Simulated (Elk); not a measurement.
# MoP (P-6m2) in Elk: notebook

The runs below take MoP through equation of state, with PBEsol.

All numbers are computed with Elk 11.2.3 (patched build); they aren't measurements. Logs are shortened: lines on timing, memory, paths and dates and some standing lists are left out, and cuts for length are marked.

## 1. Starting point

It takes space group P-6m2 (No. 187, hexagonal). Conventional cell: a = 3.223 Å, b = 3.223 Å, c = 3.191 Å, α = 90.00°, β = 90.00°, γ = 120.00°. Mo (site symmetry -6m2) is surrounded by 6 P at 2.45 Å. Around P (site symmetry -6m2) lie 6 Mo at 2.45 Å.

## 2. Equation of state, PBEsol, 13.49 Å³/atom (volume scaled by 0.94)

elk.in

```
tasks
  0

xctype
  22

rgkmax
  10.0

gmaxvr
  20.0

lmaxapw
  10

lmaxo
  10

nrmtscf
  1.5

nxlo
  2

lorbcnd
  .true.

nempty
  8

epspot
  1e-06

epsengy
  1e-05

maxscl
  120

stype
  3

swidth
  0.001837466

tforce
  .true.

sppath
  './'

avec
  5.96625471269 0.00000000000 0.00000000000
  -2.98312735635 5.16692814669 0.00000000000
  0.00000000000 0.00000000000 5.90701792990

atoms
  2
  'Mo.in'
  1
  0.0000000000 0.0000000000 0.0000000000   0.000 0.000 0.000
  'P.in'
  1
  0.3333333333 0.6666666667 0.5000000000   0.000 0.000 0.000

ngridk
  10 10 8
```

Mo.in

```
 'Mo'                                       : spsymb
 'molybdenum'                               : spname
  -42.0000                                  : spzn
   174887.9214                              : spmass
  0.308607E-06    2.3500    48.6428    600    : rminsp, rmt, rmaxsp, nrmt
  15                                        : nstsp
   1   0   1   2.00000  T                   : nsp, lsp, ksp, occsp, spcore
   2   0   1   2.00000  T
   2   1   1   2.00000  T
   2   1   2   4.00000  T
   3   0   1   2.00000  T
   3   1   1   2.00000  T
   3   1   2   4.00000  T
   3   2   2   4.00000  T
   3   2   3   6.00000  T
   4   0   1   2.00000  F
   4   1   1   2.00000  F
   4   1   2   4.00000  F
   4   2   2   3.00000  F
   4   2   3   2.00000  F
   5   0   1   1.00000  F
   1                                        : apword
    0.1500   0  F                           : apwe0, apwdm, apwve
   0                                        : nlx
   6                                        : nlorb
   0   2                                    : lorbl, lorbord
    0.1500   0  F                           : lorbe0, lorbdm, lorbve
    0.1500   1  F
   1   2                                    : lorbl, lorbord
    0.1500   0  F                           : lorbe0, lorbdm, lorbve
    0.1500   1  F
   2   2                                    : lorbl, lorbord
    0.1500   0  F                           : lorbe0, lorbdm, lorbve
    0.1500   1  F
   0   2                                    : lorbl, lorbord
    0.1500   0  F                           : lorbe0, lorbdm, lorbve
   -2.3643   0  T
   1   2                                    : lorbl, lorbord
    0.1500   0  F                           : lorbe0, lorbdm, lorbve
   -1.3863   0  T
   2   2                                    : lorbl, lorbord
    0.1500   0  F                           : lorbe0, lorbdm, lorbve
   -0.1404   0  T
```

P.in

```
 'P'                                        : spsymb
 'phosphorus'                               : spname
  -15.0000                                  : spzn
   56461.71230                              : spmass
  0.516398E-06    1.9800    39.7177    400    : rminsp, rmt, rmaxsp, nrmt
   7                                        : nstsp
   1   0   1   2.00000  T                   : nsp, lsp, ksp, occsp, spcore
   2   0   1   2.00000  T
   2   1   1   2.00000  T
   2   1   2   4.00000  T
   3   0   1   2.00000  F
   3   1   1   1.00000  F
   3   1   2   2.00000  F
   1                                        : apword
    0.1500   0  F                           : apwe0, apwdm, apwve
   0                                        : nlx
  4    : nlorb
   0   2                                    : lorbl, lorbord
    0.1500   0  F                           : lorbe0, lorbdm, lorbve
    0.1500   1  F
   1   2                                    : lorbl, lorbord
    0.1500   0  F                           : lorbe0, lorbdm, lorbve
    0.1500   1  F
   0   2                                    : lorbl, lorbord
    0.1500   0  F                           : lorbe0, lorbdm, lorbve
   -0.5151   0  T
   2   2
    0.3000   0  F
    0.3000   1  F
```

Potentials or basis: APW+lo converged.

Run with:

```console
> OMP_NUM_THREADS=2 elk
```

INFO.OUT:

```text
┌─────────────────────────┐
│ Elk code version 11.2.3 │
└─────────────────────────┘

All units are atomic (Hartree, Bohr, etc.)

┌─────────────────────────────────────────────────┐
│ Ground-state run starting from atomic densities │
└─────────────────────────────────────────────────┘

Lattice vectors :
   5.966254713       0.000000000       0.000000000
  -2.983127356       5.166928147       0.000000000
   0.000000000       0.000000000       5.907017930

Reciprocal lattice vectors :
   1.053120527      0.6080194197      -0.000000000
   0.000000000       1.216038839       0.000000000
   0.000000000      -0.000000000       1.063681435

Unit cell volume      :    182.0968787
Brillouin zone volume :    1.362188167

Muffin-tin inner radius fraction :   0.1000000000E-01

Nuclei treated as point charges

Species : 1 (Mo)
 parameters loaded from : Mo.in
 name : molybdenum
 nuclear charge    :   -42.00000000
 electronic charge :    42.00000000
 atomic mass :    174887.9214
 muffin-tin radius :    2.350000000
 number of radial points in muffin-tin :    897
 inner part over the whole radius :   0.9982813485E-02
 number on inner part of muffin-tin    :    643
 approximate nuclear radius :   0.8334154960E-04
 number of mesh points to nuclear radius :    332
 atomic positions (lattice), magnetic fields (Cartesian) :
  1 :   0.00000000  0.00000000  0.00000000    0.00000000  0.00000000  0.00000000

Species : 2 (P)
 parameters loaded from : P.in
 name : phosphorus
 nuclear charge    :   -15.00000000
 electronic charge :    15.00000000
 atomic mass :    56461.71230
 muffin-tin radius :    1.980000000
 number of radial points in muffin-tin :    597
 inner part over the whole radius :   0.9828423217E-02
 number on inner part of muffin-tin    :    420
 approximate nuclear radius :   0.6081821256E-04
 number of mesh points to nuclear radius :    199
 atomic positions (lattice), magnetic fields (Cartesian) :
  1 :   0.33333333  0.66666667  0.50000000    0.00000000  0.00000000  0.00000000

Total number of atoms per unit cell :    2
Total muffin-tin volume :    86.87662725
 ratio of muffin-tin to unit cell volume :   0.4770901505

Spin treatment :
 spin-unpolarised

Number of Bravais lattice symmetries :   24
Number of crystal symmetries         :   12
Crystal has no inversion symmetry
Complex Hermitian eigensolver will be used

k-point grid :     10    10     8
k-point offset :    0.000000000       0.000000000       0.000000000
k-point set is reduced with full crystal symmetry group
Total number of k-points :      110

Muffin-tin radius times maximum |G+k| :    10.00000000
 using average radius
Maximum |G+k| for APW functions       :    4.618937644
Maximum (1/2)|G+k|²                   :    10.66729248
Maximum |G| for potential and density :    20.00000000
Constant for pseudocharge density :   12
 order of it for each species :   19  19
 order of it for pair densities of each species (exact exchange by exxq0 0: 23) :   19  16
Radial integration step length :    1

G-vector grid sizes :     40    40    40
Number of G-vectors :    24523

Maximum angular momentum used for
 APW functions            :   10
 outer part of muffin-tin :   10
 inner part of muffin-tin :    2

Total nuclear charge    :   -57.00000000
Total core charge       :    38.00000000
Total valence charge    :    19.00000000
Total excess charge     :    0.000000000
Total electronic charge :    57.00000000

Effective Wigner radius, rₛ :   0.9136496220

Number of empty states         :     16
Total number of valence states :     26
Total number of core states    :     38

Conduction state local-orbitals added automatically
Third-order local-orbitals added for an l without core states : F
Total number of local-orbitals :    302

Exchange-correlation functional :     22     0     0
 PBEsol, Phys. Rev. Lett. 100, 136406 (2008)
 gradient requirement :    1
 generalised gradient approximation (GGA)

Smearing type :    3
[... 16 lines left out ...]

Energies :
 Fermi                       :     0.37458272257506
 sum of occupied eigenvalues :     -2591.4255559883
 electron kinetic            :      4534.0120734446
 core electron kinetic       :      4432.7629489680
 Coulomb                     :     -8779.6353396574
 Coulomb potential           :     -6937.9480948918
 nuclear-nuclear             :     -580.73448268941
 electron-nuclear            :     -9472.1999650057
 Madelung                    :     -5310.6612922115
 xc potential                :     -187.48953454112
 exchange                    :     -141.05131228463
 correlation                 :     -3.2045205117592
 electron entropic           :    -0.16932693511747E-03
 total energy                :     -4389.8792683361

Density of states at Fermi energy :    14.34186617
 (states/Hartree/unit cell)

Estimated indirect band gap :   0.3422812180E-02
 from k-point 62 to k-point 70
Estimated direct band gap   :   0.3083874577E-01
 at k-point 22

Charges :
[... 15 lines left out ...]
└─────────────────┘

Energies :
 Fermi                       :     0.37548819076863
 sum of occupied eigenvalues :     -2591.4333362573
 electron kinetic            :      4533.9730239090
 core electron kinetic       :      4432.6629320640
 Coulomb                     :     -8779.7456046324
 Coulomb potential           :     -6937.8272682766
 nuclear-nuclear             :     -580.73448268941
 electron-nuclear            :     -9472.5458241444
 Madelung                    :     -5310.8319704941
 xc potential                :     -187.57909188979
 exchange                    :     -141.05802171527
 correlation                 :     -3.2046437622350
 electron entropic           :    -0.16580949880273E-03
 total energy                :     -4390.0354120104

Density of states at Fermi energy :    14.03113127
 (states/Hartree/unit cell)

Estimated indirect band gap :   0.3079264887E-02
 from k-point 62 to k-point 70
Estimated direct band gap   :   0.3093839356E-01
 at k-point 22

Charges :
 core                        :    38.00000000
 valence                     :    19.00000000
 interstitial                :    4.307966573
 muffin-tins (core leakage)
  species : 1 (Mo)
   atom 1                    :    39.48360925     (  0.1371449358E-05)
  species : 2 (P)
   atom 1                    :    13.20842418     (  0.1197624702E-02)
 total in muffin-tins        :    52.69203343
 total calculated charge     :    56.99880394
 total charge                :    57.00000000
 error                       :   0.1196060021E-02

RMS change in Kohn-Sham potential (target) :   0.2869080419     (  0.1000000000E-05)
Absolute change in total energy (target)   :   0.1561436742     (  0.1000000000E-04)

[... 14 loops left out; their totals and residuals stand in TOTENERGY.OUT and RMSDVS.OUT ...]

┌──────────────────┐
│ Loop number : 17 │
└──────────────────┘

Energies :
 Fermi                       :     0.53558480722174
 sum of occupied eigenvalues :     -2583.9347612044
 electron kinetic            :      4538.7477914605
 core electron kinetic       :      4432.9163921929
 Coulomb                     :     -8783.2463790562
 Coulomb potential           :     -6933.0157068186
 nuclear-nuclear             :     -580.73448268941
 electron-nuclear            :     -9484.4782783897
 Madelung                    :     -5316.7385256469
 xc potential                :     -189.66684584642
 exchange                    :     -141.31185609707
 correlation                 :     -3.2084147320996
 electron entropic           :    -0.13321437804988E-03
 total energy                :     -4389.0189916392

Density of states at Fermi energy :    11.14255403
 (states/Hartree/unit cell)

Estimated indirect band gap :   0.4086811986E-02
 from k-point 74 to k-point 92
Estimated direct band gap   :   0.3324185574E-01
 at k-point 22

Charges :
 core                        :    38.00000000
 valence                     :    19.00000000
 interstitial                :    4.099926791
 muffin-tins (core leakage)
  species : 1 (Mo)
   atom 1                    :    40.00304508     (  0.1218970237E-05)
  species : 2 (P)
   atom 1                    :    12.89702813     (  0.1167682620E-02)
 total in muffin-tins        :    52.90007321
 total calculated charge     :    56.99883256
 total charge                :    57.00000000
 error                       :   0.1167444198E-02

RMS change in Kohn-Sham potential (target) :   0.5999217421E-08 (  0.1000000000E-05)
Absolute change in total energy (target)   :   0.3092304723E-05 (  0.1000000000E-04)

Convergence targets achieved

┌──────────────────┐
│ Loop number : 18 │
└──────────────────┘

Energies :
 Fermi                       :     0.53558480632941
 sum of occupied eigenvalues :     -2583.9347611453
 electron kinetic            :      4538.7477915887
 core electron kinetic       :      4432.9163924843
 Coulomb                     :     -8783.2463791598
 Coulomb potential           :     -6933.0157069628
 nuclear-nuclear             :     -580.73448268941
 electron-nuclear            :     -9484.4782784505
 Madelung                    :     -5316.7385256784
 xc potential                :     -189.66684577119
 exchange                    :     -141.31185609686
 correlation                 :     -3.2084147321067
 electron entropic           :    -0.13321437757342E-03
 total energy                :     -4389.0189916145

Density of states at Fermi energy :    11.14255398
 (states/Hartree/unit cell)

Estimated indirect band gap :   0.4086811973E-02
 from k-point 74 to k-point 92
Estimated direct band gap   :   0.3324185565E-01
 at k-point 22

Charges :
 core                        :    38.00000000
 valence                     :    19.00000000
 interstitial                :    4.099926793
 muffin-tins (core leakage)
  species : 1 (Mo)
   atom 1                    :    40.00304509     (  0.1218973281E-05)
  species : 2 (P)
   atom 1                    :    12.89702812     (  0.1167682619E-02)
 total in muffin-tins        :    52.90007321
 total calculated charge     :    56.99883256
 total charge                :    57.00000000
 error                       :   0.1167444200E-02

┌──────────────────────────────┐
│ Self-consistent loop stopped │
└──────────────────────────────┘

Warning : core states of species 2 leak from the muffin-tin :   0.1167682619E-02

Wrote STATE.OUT

Warning : forces can be off the total's slope at a low rgkmax or by a GGA

Forces :
 species :    1 (Mo)
  atom :    1
   Hellmann-Feynman          :     0.00000000    0.00000000    0.00000000
   IBS                       :    -0.00000000    0.00000000    0.00000000
   total force               :    -0.00000000    0.00000000    0.00000000
   total magnitude           :     0.00000000
 species :    2 (P)
  atom :    1
   Hellmann-Feynman          :     0.00000000    0.00000000    0.00000000
   IBS                       :    -0.00000000    0.00000000    0.00000000
   total force               :     0.00000000    0.00000000    0.00000000
   total magnitude           :     0.00000000
```

It took 4.2 min on 2 threads of Arm Neoverse V2, shared host; peak memory 0.21 GiB.

Results:

```yaml
Free_energy: -119431.2910 eV
Band_gap_on_the_k_mesh: none (metal or under the smearing width)
Density_of_states_at_the_Fermi_level: 0.41 states/eV per cell
```

Caveat: some core charge leaks from the spheres.

## 3. Equation of state, PBEsol, 13.78 Å³/atom (volume scaled by 0.96)

elk.in: that of step 2 with these lines changed.

```diff
@@ -52,5 +52,5 @@
 avec
-  5.96625471269 0.00000000000 0.00000000000
-  -2.98312735635 5.16692814669 0.00000000000
-  0.00000000000 0.00000000000 5.90701792990
+  6.00827197523 0.00000000000 0.00000000000
+  -3.00413598762 5.20331616341 0.00000000000
+  0.00000000000 0.00000000000 5.94861801839
```

Mo.in is that of step 2.

P.in is that of step 2.

Potentials or basis: APW+lo converged.

Run with:

```console
> OMP_NUM_THREADS=2 elk
```

Run time: 4.4 min. Hardware: 2 threads of Arm Neoverse V2, shared host; peak memory 0.21 GiB.

It converged, with:

```yaml
Free_energy: -119431.3245 eV
Band_gap_on_the_k_mesh: none (metal or under the smearing width)
Density_of_states_at_the_Fermi_level: 0.43 states/eV per cell
```

Caveat: some core charge leaks from the spheres.

## 4. Equation of state, PBEsol, 14.07 Å³/atom (volume scaled by 0.98)

elk.in: that of step 3 with these lines changed.

```diff
@@ -52,5 +52,5 @@
 avec
-  6.00827197523 0.00000000000 0.00000000000
-  -3.00413598762 5.20331616341 0.00000000000
-  0.00000000000 0.00000000000 5.94861801839
+  6.04970964308 0.00000000000 0.00000000000
+  -3.02485482164 5.23920223656 0.00000000000
+  0.00000000000 0.00000000000 5.98964426660
```

Mo.in is that of step 3.

P.in is that of step 3.

Run with:

```console
> OMP_NUM_THREADS=2 elk
```

Run time: 4.8 min. Hardware: 2 threads of Arm Neoverse V2, shared host; peak memory 0.22 GiB.

The run converged. Its results:

```yaml
Free_energy: -119431.3377 eV
Band_gap_on_the_k_mesh: none (metal or under the smearing width)
Density_of_states_at_the_Fermi_level: 0.45 states/eV per cell
```

Caveat: some core charge leaks from the spheres.

## 5. Equation of state, PBEsol, 14.35 Å³/atom

elk.in: that of step 4 with these lines changed.

```diff
@@ -52,5 +52,5 @@
 avec
-  6.04970964308 0.00000000000 0.00000000000
-  -3.02485482164 5.23920223656 0.00000000000
-  0.00000000000 0.00000000000 5.98964426660
+  6.09058729967 0.00000000000 0.00000000000
+  -3.04529364983 5.27460332549 0.00000000000
+  0.00000000000 0.00000000000 6.03011606368
```

Mo.in is that of step 4.

P.in is that of step 4.

Run with:

```console
> OMP_NUM_THREADS=2 elk
```

Wall time 4.8 min (2 threads of Arm Neoverse V2, shared host); peak memory 0.22 GiB.

It converged, with:

```
Free energy                          : -119431.3329 eV
Band gap on the k mesh               : none (metal or under the smearing width)
Density of states at the Fermi level : 0.47 states/eV per cell
```

Caveat: some core charge leaks from the spheres.

## 6. Equation of state, PBEsol, 14.64 Å³/atom (volume scaled by 1.02)

elk.in: that of step 5 with these lines changed.

```diff
@@ -52,5 +52,5 @@
 avec
-  6.09058729967 0.00000000000 0.00000000000
-  -3.04529364983 5.27460332549 0.00000000000
-  0.00000000000 0.00000000000 6.03011606368
+  6.13092349038 0.00000000000 0.00000000000
+  -3.06546174529 5.30953549134 0.00000000000
+  0.00000000000 0.00000000000 6.07005177097
```

Mo.in is that of step 5.

P.in is that of step 5.

Potentials or basis: APW+lo converged.

Run with:

```console
> OMP_NUM_THREADS=2 elk
```

It took 4.8 min on 2 threads of Arm Neoverse V2, shared host; peak memory 0.22 GiB.

The run converged. Its results:

| Item | Value |
| --- | --- |
| Free energy | -119431.3118 eV |
| Band gap on the k mesh | none (metal or under the smearing width) |
| Density of states at the Fermi level | 0.49 states/eV per cell |

Caveat: some core charge leaks from the spheres.

## 7. Equation of state, PBEsol, 14.93 Å³/atom (volume scaled by 1.04)

elk.in: that of step 6 with these lines changed.

```diff
@@ -52,5 +52,5 @@
 avec
-  6.13092349038 0.00000000000 0.00000000000
-  -3.06546174529 5.30953549134 0.00000000000
-  0.00000000000 0.00000000000 6.07005177097
+  6.17073579742 0.00000000000 0.00000000000
+  -3.08536789881 5.34401396061 0.00000000000
+  0.00000000000 0.00000000000 6.10946879606
```

Mo.in is that of step 6.

P.in is that of step 6.

Run with:

```console
> OMP_NUM_THREADS=2 elk
```

Run time: 4.9 min. Hardware: 2 threads of Arm Neoverse V2, shared host; peak memory 0.22 GiB.

The run converged. Its results:

* Free energy: -119431.2762 eV
* Band gap on the k mesh: none (metal or under the smearing width)
* Density of states at the Fermi level: 0.52 states/eV per cell

Caveat: some core charge leaks from the spheres.

## 8. Equation of state, PBEsol, 15.21 Å³/atom (volume scaled by 1.06)

elk.in: that of step 7 with these lines changed.

```diff
@@ -52,5 +52,5 @@
 avec
-  6.17073579742 0.00000000000 0.00000000000
-  -3.08536789881 5.34401396061 0.00000000000
-  0.00000000000 0.00000000000 6.10946879606
+  6.21004090689 0.00000000000 0.00000000000
+  -3.10502045335 5.37805318382 0.00000000000
+  0.00000000000 0.00000000000 6.14838365913
```

Mo.in is that of step 7.

P.in is that of step 7.

Run with:

```console
> OMP_NUM_THREADS=2 elk
```

Wall time 5 min (2 threads of Arm Neoverse V2, shared host); peak memory 0.23 GiB.

Results (log left out):

```
Free energy                          : -119431.2276 eV
Band gap on the k mesh               : none (metal or under the smearing width)
Density of states at the Fermi level : 0.54 states/eV per cell
```

Caveat: some core charge leaks from the spheres.

## 9. Equation of state, PBEsol

Potentials or basis: APW+lo converged.

This step only gathers the single runs of the series.

Results:

```yaml
Equilibrium_volume: 14.13 Å³/atom
Bulk_modulus_at_fixed_shape_and_positions: 242 GPa
Pressure_derivative_of_the_bulk_modulus: 4.4
```

Energy against volume, from the lowest point:
```tsv
volume (Å³/atom)	energy (meV/atom)
13.492	23.35
13.779	6.63
14.066	0.00
14.353	2.42
14.640	12.96
14.927	30.75
15.214	55.04
```

Caveat: the cell was scaled at fixed shape and fractional positions, which overstates the stiffness of a crystal with free parameters, most of all of layers and chains.
